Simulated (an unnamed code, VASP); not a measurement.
## AlAs: VASP beside the unnamed code

File INCAR:

```
ALGO     = Normal         # electronic algorithm
EDIFF    = 1E-7           # SCF threshold, eV
ENCUT    = 520            # plane-wave cutoff, eV
GGA      = PE             # functional
ISIF     = 2              # what is computed and relaxed
ISMEAR   = -1             # smearing method
LASPH    = True           # aspherical terms in the spheres
LCHARG   = False          # write CHGCAR
LREAL    = False          # projectors in reciprocal space
LWAVE    = False          # write WAVECAR
NBANDS   = 11             # bands
NELM     = 60             # most SCF steps
PREC     = Accurate       # precision mode
SIGMA    = 0.05           # smearing width, eV
```

KPOINTS

```
k-points
0
Gamma
  8 8 8
```

POSCAR

```
AlAs
1.0
    0.0000000000      2.8304000000      2.8304000000
    2.8304000000      0.0000000000      2.8304000000
    2.8304000000      2.8304000000      0.0000000000
As Al
1 1
Direct
    0.7472910000      0.7518220000      0.7376560000
   -0.0028870000     -0.0117860000      0.0060310000
```

The input input.yaml:

```yaml
crystal:
  lattice:
    - [0.0, 2.8304, 2.8304]
    - [2.8304, 0.0, 2.8304]
    - [2.8304, 2.8304, 0.0]
  atoms:
    - { symbol: As, position: [0.747291, 0.751822, 0.737656] }
    - { symbol: Al, position: [-0.002887, -0.011786, 0.006031] }
hamiltonian:
  xc: pbe
  pseudopotentials: { kind: paw }
kpoints:
  mp_grid: { grid: [8, 8, 8] }
scf:
  occupations: { method: fermi_dirac, width: 0.05 }
output:
  forces: true
  stress: true
  eigenvalues: true
```

Change from the starting cell: atoms moved at random, drawn with an rms of 0.05 Å.

Alike in both runs: task single point; functional PBE; k mesh 8 × 8 × 8; occupations fermi-dirac, width 0.05 eV; no spin polarisation.

|  | VASP | unnamed code |
| --- | --- | --- |
| version | VASP 6.6.1 | unnamed code |
| potentials or method | VASP PAW PBE potentials, release 64 (As, Al) | unnamed-code PAW |
| plane-wave cutoff (eV) | 520 | 420 |
| valence electrons in the cell | 8 | 18 |

|  | VASP | unnamed code | unnamed code less VASP |
| --- | --- | --- | --- |
| gap on the k mesh at the Fermi level (eV) | 1.26 | 1.27 | +0.011 |
| least direct gap on the mesh (eV) | 1.90 | 1.89 | -0.006 |
| pressure (GPa) | 2.9 | 2.7 | -0.19 |
| largest component of the traceless stress (GPa) | 1.58 | 1.56 | -0.022 |
| rms of the force components (eV/Å) | 0.384 | 0.381 | -0.0029 |

Atom by atom the forces differ by 0.003 eV/Å (rms over components). The two sets of potentials don't hold the same shells in valence.

A k mesh can miss the band edges.

Cost of the runs:

- unnamed code: 8 s of wall time on 1 thread of an Intel Xeon at 2.3 GHz, started by `dft run input.yaml --threads 1 --pin off --max-ram 3584MiB --backend cpu --events-out ev --progress --plain --runs-dir out`.

Each run was timed once on a shared host, so it is rough. A time includes anything else that the run computed. The unnamed code was a development build. These times show the scale of the cost.
